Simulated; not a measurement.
**Energy ranking of SrSi₆ structures**

Theory: DFT PBE, scalar-relativistic, plane waves, PAW. All cells share a 420 eV cutoff and Γ-centred k meshes spaced at most about 0.3 Å⁻¹ (about 0.25 or finer for metals, 2π included). No spin polarisation.

Formation energies are uncorrected and refer to the elements' standard structures at the same level.

All energies are static (0 K, no zero-point motion). Only the structures computed here compete, so a lower one can exist. Kohn–Sham gaps at this level usually fall short of measured ones.

Invented guesses and database cells were relaxed alike, and ends that match in structure were merged. ΔE counts from the first row. Coordination counts Si atoms around Sr (those within 1.25 times the shortest such distance or 1.15 times the sum of covalent radii; the shortest distance is added where it is long for a bond). The ends were matched against large subsets of the Crystallography Open Database and the Materials Project, so a missing match doesn't prove that a structure is unreported.

| # | reached from | type and space group | atoms | Å³/atom | coordination | ΔE (meV/atom) | gap on mesh (eV) | in databases |
| --- | --- | --- | --- | --- | --- | --- | --- | --- |
| 1 | a Materials Project cell | Cmcm (No. 63) | 14 | 19.4 | Sr 18 | 0 | 0.00 | Materials Project |
| 2 | SmC6 type (P6/mmm) | P6/mmm (No. 191) | 7 | 28.9 | Sr 12 | 336 | 0.00 | no match |
| 3 | random cell | Fm-3m (No. 225) | 7 | 36.0 | Sr 6 | 396 | 1.46 | no match |
| 4 | CaB6 type (Pm-3m) | Pm-3m (No. 221) | 7 | 28.1 | Sr 24 from 4.3 Å | 698 | 0.00 | no match |

The lowest: Space group Cmcm (No. 63), orthorhombic, a = 4.478 Å, b = 10.316 Å, c = 11.767 Å. Sr has 18 Si at 3.18–3.54 Å; Si on its first site has 4 Si at 2.42–2.45 Å, 1 Si at 3.22 Å, 7 Si at 3.51–3.70 Å and 3 Sr at 3.52–3.54 Å; around Si on its second site lie 4 Si at 2.39–2.43 Å, 1 Si at 3.22 Å and 3 Sr at 3.36–3.40 Å; around Si on its third site lie 4 Si at 2.39–2.45 Å, 1 Sr at 3.18 Å and 2 Sr at 3.37 Å. Its energy over the elements is −0.09 eV/atom. A negative formation energy is needed for stability but isn't enough: competing phases decide. Materials Project cells can be hypothetical, and an observed structure of this formula, if there is one, may be missing.

```
Sr Si
1.0
     2.23884   -5.15825    0.00000
     2.23884    5.15825    0.00000
     0.00000    0.00000   11.76674
Sr Si
2 12
Direct
  0.27374 0.72626 0.25000
  0.72626 0.27374 0.75000
  0.97762 0.02238 0.10073
  0.02238 0.97762 0.89927
  0.75351 0.24649 0.46196
  0.24649 0.75351 0.53804
  0.24649 0.75351 0.96196
  0.75351 0.24649 0.03804
  0.44139 0.55861 0.64788
  0.55861 0.44139 0.35212
  0.55861 0.44139 0.14788
  0.44139 0.55861 0.85212
  0.97762 0.02238 0.39927
  0.02238 0.97762 0.60073
```

The second: Space group P6/mmm (No. 191), hexagonal, a = 6.827 Å, c = 5.008 Å. Sr is surrounded by 12 Si at 3.38 Å; around Si lie 3 Si at 2.27–2.29 Å and 2 Sr at 3.38 Å. Counting Si atoms around Sr, the first has Sr 18 and the second has Sr 12. The first holds Si–Si bonds in all directions (shortest 2.39 Å); the second holds Si–Si nets (shortest 2.27 Å). Cells relaxed within their symmetry can be saddle points. Some structure types and database cells were kept out of the candidates from the start, so a known form may be missing.
